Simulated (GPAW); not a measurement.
# TaS2 (P6_3/mmc) in GPAW: notebook

The runs below take TaS2 through band structure, with optPBE-vdW, PW91.

Everything below comes from runs of GPAW 26.7.0. Logs are shortened: lines on timing, memory, paths and dates and some standing lists are left out, and cuts for length are marked. The log counts tension as positive stress, the text compression.

## Step 1: The crystal as given

The structure is hexagonal, space group P6_3/mmc (No. 194). Conventional cell: a = 3.339 Å, b = 3.339 Å, c = 12.551 Å, α = 90.00°, β = 90.00°, γ = 120.00°. Around Ta (site symmetry -6m2) lie 6 S at 2.47 Å. Around S (site symmetry 3m) lie 3 Ta at 2.47 Å.

The cell is a database's computed one.

## Step 2: Band structure, optPBE-vdW, spin-orbit coupling, no magnetisation

Input file run.py:

```python
import numpy as np
from ase.dft.bandgap import bandgap
from ase.io import read, write
from gpaw import GPAW, PW
from gpaw.spinorbit import soc_eigenstates

atoms = read('TaS2.xyz')

calc = GPAW(mode=PW(600),
            xc={'name': 'optPBE-vdW', 'backend': 'libvdwxc'},
            kpts={'size': (6, 6, 2), 'gamma': True},
            occupations={'name': 'fermi-dirac', 'width': 0.05},
            nbands=45,
            convergence={'density': 1e-05, 'energy': 1e-05},
            maxiter=150,
            txt='gpaw.txt')
atoms.calc = calc
energy = atoms.get_potential_energy()
forces = atoms.get_forces()
calc.write('gs.gpw')
write('result.traj', atoms)
print(f'Energy: {energy:.6f} eV')
print('Forces (eV/A):')
print(forces.round(4))
print('Fermi level:', round(calc.get_fermi_level(), 4), 'eV')
print(f'Gap: {bandgap(calc)[0]:.4f} eV, direct: {bandgap(calc, direct=True)[0]:.4f} eV')

path = atoms.cell.bandpath('GMKGALHA,LM,KH', npoints=80, eps=1e-4)
bs_calc = calc.fixed_density(kpts=path, symmetry='off', nbands=70,
                             convergence={'bands': 'CBM+6.0', 'eigenstates': 1e-6}, txt='bands.txt')
bs = bs_calc.band_structure()
bs.write('bs.json')
print(f'Gap on the path: {bandgap(bs_calc)[0]:.4f} eV')

soc = soc_eigenstates(bs_calc, theta=90, phi=45)
np.savetxt('soc_bands.dat', soc.eigenvalues(), fmt='%.4f')
mesh = soc_eigenstates('gs.gpw', theta=90, phi=45)
np.savetxt('soc_mesh.dat', mesh.eigenvalues(), fmt='%.4f')
print('Fermi level with spin-orbit coupling:', round(mesh.fermi_level, 4), 'eV')
```

Input file TaS2.xyz:

```xyz
6
Lattice="3.3385202152 0.0000000000 0.0000000000 -1.6692601076 2.8912433174 0.0000000000 0.0000000000 0.0000000000 12.5510734900" Properties=species:S:1:pos:R:3 pbc="T T T"
Ta     0.0000000000      0.0000000000      9.4133051175
Ta     0.0000000000      0.0000000000      3.1377683725
S     -0.0000000002      1.9274955450      4.6874145243
S      1.6692601078      0.9637477724     10.9629512693
S      1.6692601078      0.9637477724      7.8636589657
S     -0.0000000002      1.9274955450      1.5881222207
```

Potentials or basis: GPAW PAW data sets (gpaw-data 1.2.1), pw.

Launch:

```sh
$ OMP_NUM_THREADS=1 python run.py
```

gpaw.txt:

```text
__  _  _
 | _ |_)|_||  |
 |__||  | ||/\| - 26.7.0

Input parameters:
  mode=PW(ecut=600.0),
  convergence={'density': 1e-05, 'energy': 1e-05},
  kpts=MonkhorstPack(size=(6, 6, 2), gamma=True),
  maxiter=150,
  nbands=45,
  occupations=Occupations(name='fermi-dirac', width=0.05),
  xc=XC(name='optPBE-vdW', backend='libvdwxc')

Diagonalizing LCAO Hamiltonian
Converting LCAO to pw mode

            S

       Ta
            S

         S

       Ta
         S

Atoms  # Å, Bohr magnetons
|   | symbol |         x |        y |         z |    initial magnetic moments |
|---|--------|-----------|----------|-----------|-----------------------------|
| 0 |     Ta |  0.000000 | 0.000000 |  9.413305 | ( 0.0000,  0.0000,  0.0000) |
| 1 |     Ta |  0.000000 | 0.000000 |  3.137768 | ( 0.0000,  0.0000,  0.0000) |
| 2 |      S | -0.000000 | 1.927496 |  4.687415 | ( 0.0000,  0.0000,  0.0000) |
| 3 |      S |  1.669260 | 0.963748 | 10.962951 | ( 0.0000,  0.0000,  0.0000) |
| 4 |      S |  1.669260 | 0.963748 |  7.863659 | ( 0.0000,  0.0000,  0.0000) |
| 5 |      S | -0.000000 | 1.927496 |  1.588122 | ( 0.0000,  0.0000,  0.0000) |

Unit cell  # Å
| periodic |         x |        y |         z |   lengths |     angles |
|----------|-----------|----------|-----------|-----------|------------|
|      yes |  3.338520 | 0.000000 |  0.000000 |  3.338520 |  90.000000 |
|      yes | -1.669260 | 2.891243 |  0.000000 |  3.338520 |  90.000000 |
|      yes |  0.000000 | 0.000000 | 12.551073 | 12.551073 | 120.000000 |

Number of symmetries: 12
Symmetry operations  # r_c * U_cc + t_c -> r_c
|    | kind |            matrix            |
|----|------|------------------------------|
|  0 |  σ   |  1, 1, 0,  0,-1, 0,  0, 0, 1 |
|  1 |  S6  |  1, 1, 0, -1, 0, 0,  0, 0,-1 |
|  2 |  E   |  1, 0, 0,  0, 1, 0,  0, 0, 1 |
|  3 |  C2  |  1, 0, 0, -1,-1, 0,  0, 0,-1 |
|  4 |  C2  |  0, 1, 0,  1, 0, 0,  0, 0,-1 |
|  5 |  C3  |  0, 1, 0, -1,-1, 0,  0, 0, 1 |
|  6 |  S6  |  0,-1, 0,  1, 1, 0,  0, 0,-1 |
|  7 |  σ   |  0,-1, 0, -1, 0, 0,  0, 0, 1 |
|  8 |  σ   | -1, 0, 0,  1, 1, 0,  0, 0, 1 |
|  9 |  i   | -1, 0, 0,  0,-1, 0,  0, 0,-1 |
| 10 |  C3  | -1,-1, 0,  1, 0, 0,  0, 0, 1 |
| 11 |  C2  | -1,-1, 0,  0, 1, 0,  0, 0,-1 |

BZ-sampling:
  Number of BZ points: 72
  Number of IBZ points: 14

  Monkhorst-Pack size: [6, 6, 2]
  Monkhorst-Pack shift: [0.08333333333333333, 0.08333333333333333, 0.25]

K-points  # in reciprocal-cell coordinates
|     |                                coordinates |     weight |
|-----|--------------------------------------------|------------|
|   0 | (  0.00000000,   0.00000000,   0.00000000) | 0.01388889 |
|   1 | (  0.00000000,   0.00000000,   0.50000000) | 0.01388889 |
|   2 | (  0.16666667,   0.00000000,   0.00000000) | 0.08333333 |
|   3 | (  0.16666667,   0.00000000,   0.50000000) | 0.08333333 |
|   4 | (  0.33333333,  -0.16666667,   0.00000000) | 0.08333333 |
|   5 | (  0.33333333,  -0.16666667,   0.50000000) | 0.08333333 |
|   6 | (  0.33333333,   0.00000000,   0.00000000) | 0.08333333 |
|   7 | (  0.33333333,   0.00000000,   0.50000000) | 0.08333333 |
|   8 | (  0.33333333,   0.33333333,   0.00000000) | 0.02777778 |
|   9 | (  0.33333333,   0.33333333,   0.50000000) | 0.02777778 |
| ... |                                            |            |
|  13 | (  0.50000000,   0.50000000,   0.50000000) | 0.04166667 |

Plane wave coefficients: 4095
Cutoff: 600.0 eV

Spin-components: 1 (collinear spins)
Bands:           45
Projectors:      32
Spin-degeneracy: 2
Datatype:        complex128

Parallelization:
  kpt:    1
  domain: 1
  band:   1

Density:
  Valence electrons: 50.0
  Components: 1
  Grid points: [20 20 72]
  Charge: 0.0  # |e|

Potential:
  Grid points: [20 20 72]

species:
  Ta:
    name:    Tantalum
    Z:       73.0
    valence: 13
    core:    60
    charge:  0.0  # [|e|]
    compensation charges:
      type: gauss
      rc: 0.42  # [Å]
      lmax: 2
    cutoffs:
      filter: 2.36  # [Å]
      core: 3.45  # [Å]
    projectors
    | kind |    occ | energy [eV] | rcut [Å] |
    |------|--------|-------------|----------|
    |   5s |  2.000 |     -72.790 |    1.365 |
    |   6s |  2.000 |      -5.429 |    1.365 |
    |   5p |  6.000 |     -39.427 |    1.349 |
    |   6p |  0.000 |      -1.396 |    1.349 |
    |   5d |  3.000 |      -3.603 |    1.307 |
    |    d |        |      23.609 |    1.307 |

    Using partial waves for Ta as LCAO basis

  S:
    name:    Sulfur
    Z:       16.0
    valence: 6
    core:    10
    charge:  0.0  # [|e|]
    compensation charges:
      type: gauss
      rc: 0.24  # [Å]
      lmax: 2
    cutoffs:
      filter: 1.77  # [Å]
      core: 1.66  # [Å]
    projectors
    | kind |    occ | energy [eV] | rcut [Å] |
    |------|--------|-------------|----------|
    |   3s |  2.000 |     -17.254 |    0.974 |
    |   3p |  4.000 |      -7.008 |    0.979 |
    |    s |        |       9.957 |    0.974 |
    |    p |        |      20.203 |    0.979 |
    |    d |        |       0.000 |    0.900 |

    Using partial waves for S as LCAO basis

Reference energy: -891775.362392  # eV

eigensolver:
  PPCG
  Converge bands: occupied
  niter=2

density mixing:
  MSR1-Mixer
  Pratt-step length: 0.05
  Maximum mixing coefficient: 0.75
  Old densities: 10
  SVD Regularization: 0.005
  Good broyden scale: 1.0
  Trust region scale: 1.0
  Backstep threshold: 4.0
  History deletion threshold: 6.0
  Fourier metric: weight=20.0, sigma=0.015

occupation numbers:
  Fermi-Dirac:
    width: 0.0500  # eV

poisson solver:
  ecut: 4800.0  # eV

xc functional:
  name: vdW-optPBE with libvdwxc
  Mode: serial
  Semilocal: GGA_X_OPTPBE_VDW+LDA_C_PW with 2 nearest neighbor stencil
  Corresponding non-local functional: vdW-DF
  Local blocksize: 40 x 40 x 144
  PAW datasets: PBE

convergence criteria:
- Maximum integral of absolute [dens]ity change: 1e-05 electrons / valence electron
- Maximum [total energy] change in last 3 cyles: 1e-05 eV / valence electron
- Maximum integral of absolute [eigenst]ate change: 4e-08 eV^2 / valence electron
maximum number of iterations: 150

SCF iterations
|iter     | |      energy | eigst |  dens |
|---------|-|-------------|-------|-------|
|iter:   1| | -128.389339 | +0.35 |       |
|iter:   2| | -128.366216 | -1.33 | -1.09 |
|iter:   3| | -127.783862 | -1.32 | -1.16 |
|iter:   4| | -127.657862 | -1.98 | -1.41 |
|iter:   5| | -127.622007 | -2.25 | -1.72 |
|iter:   6| | -127.677962 | -2.82 | -2.07 |
|iter:   7| | -127.617062 | -3.17 | -1.96 |
|iter:   8| | -127.617242 | -4.55 | -2.91 |
|iter:   9| | -127.617271c| -5.47 | -3.38 |
|iter:  10| | -127.617272c| -6.94 | -4.21 |
|iter:  11| | -127.617272c| -7.43c| -4.67 |
|iter:  12| | -127.617271c| -7.83c| -5.10c|

Converged in 12 steps
Energy contributions relative to reference atoms: (reference = -891775.362392)

Energy contributions:
  Kinetic:          56.360051
  Coulomb:         -58.668129
  Zero:             -0.551858
  External:          0.000000
  Xc:             -124.727505
  Entropy:          -0.059660
  Spinorbit:         0.000000
  ----------------------------
  Free energy:    -127.647101
  Extrapolated:   -127.617271

dipole moment: (-11.963111, -20.720716, -0.000012)  # |e|*Ang

Fermi level: 6.463
Eigenvalues  # (at kpt = [0.000, 0.000, 0.000])
| band index |      eig [eV] | occ [0-2] |
|------------|---------------|-----------|
|          0 |       -61.609 |     2.000 |
|        ... |               |           |
|         16 |         3.951 |     2.000 |
|         17 |         3.951 |     2.000 |
|         18 |         4.099 |     2.000 |
|         19 |         5.058 |     2.000 |
|         20 |         5.058 |     2.000 |
|         21 |         5.079 |     2.000 |
[... 8 lines left out ...]
|         30 |         9.742 |     0.000 |
|         31 |         9.742 |     0.000 |
|        ... |               |           |
|         44 |        18.336 |     0.000 |

No gap
No difference between direct/indirect transitions

Forces  # eV/Ang
|        x |        y |        z |
|----------|----------|----------|
| -0.00000 |  0.00000 | -0.00003 |  # Ta   0
| -0.00000 | -0.00000 |  0.00003 |  # Ta   1
| -0.00000 |  0.00000 |  0.63746 |  # S    2
|  0.00000 |  0.00000 |  0.63758 |  # S    3
| -0.00000 | -0.00000 | -0.63746 |  # S    4
|  0.00000 |  0.00000 | -0.63758 |  # S    5

# Writing to gs.gpw (mode='')
```

Wall time 3.8 min (1 thread of Arm Neoverse V2, shared host); peak memory 0.85 GiB.

Results:

* Free energy: -127.6471 eV
* Largest force: 0.638 eV/Å
* Band gap along the path: none (metal or under the smearing width)

Forces in eV/Å, atoms in the order of the input:
```
Ta   0.000  0.000  0.000
Ta   0.000  0.000  0.000
S    0.000  0.000  0.637
S    0.000  0.000  0.638
S    0.000  0.000 -0.637
S    0.000  0.000 -0.638
```

Levels at the corners of the path, in eV from the Fermi level:
| point | band 45 | band 46 | band 47 | band 48 | band 49 | band 50 | band 51 | band 52 |
| --- | --- | --- | --- | --- | --- | --- | --- | --- |
| Γ | -1.31 | -1.31 | -0.46 | -0.46 | 0.72 | 0.72 | 1.61 | 1.61 |
| M | -1.31 | -1.31 | -1.00 | -1.00 | -0.32 | -0.32 | -0.06 | -0.06 |
| K | -1.82 | -1.82 | -1.77 | -1.77 | 0.45 | 0.45 | 0.82 | 0.82 |
| Γ | -1.31 | -1.31 | -0.46 | -0.46 | 0.72 | 0.72 | 1.61 | 1.61 |
| A | -1.32 | -1.32 | -1.32 | -1.32 | 1.32 | 1.32 | 1.32 | 1.32 |
| L | -1.30 | -1.30 | -1.30 | -1.30 | -0.14 | -0.14 | -0.14 | -0.14 |
| H | -1.80 | -1.80 | -1.74 | -1.74 | 0.46 | 0.46 | 0.83 | 0.83 |
| A | -1.32 | -1.32 | -1.32 | -1.32 | 1.32 | 1.32 | 1.32 | 1.32 |
| L | -1.30 | -1.30 | -1.30 | -1.30 | -0.14 | -0.14 | -0.14 | -0.14 |
| M | -1.31 | -1.31 | -1.00 | -1.00 | -0.32 | -0.32 | -0.06 | -0.06 |
| K | -1.82 | -1.82 | -1.77 | -1.77 | 0.45 | 0.45 | 0.82 | 0.82 |
| H | -1.80 | -1.80 | -1.74 | -1.74 | 0.46 | 0.46 | 0.83 | 0.83 |

Caveat: the k mesh is coarse (spacing up to 0.36 Å⁻¹), so the values aren't converged; spin-orbit coupling was added after a scalar SCF, so levels and gaps hold it while energy, forces, pressure and moments don't; this program's spin-orbit splittings come out too wide for heavy elements; the PAW data sets were made with another functional, which shifts forces and pressure a little.

[end of part 1 of 2]
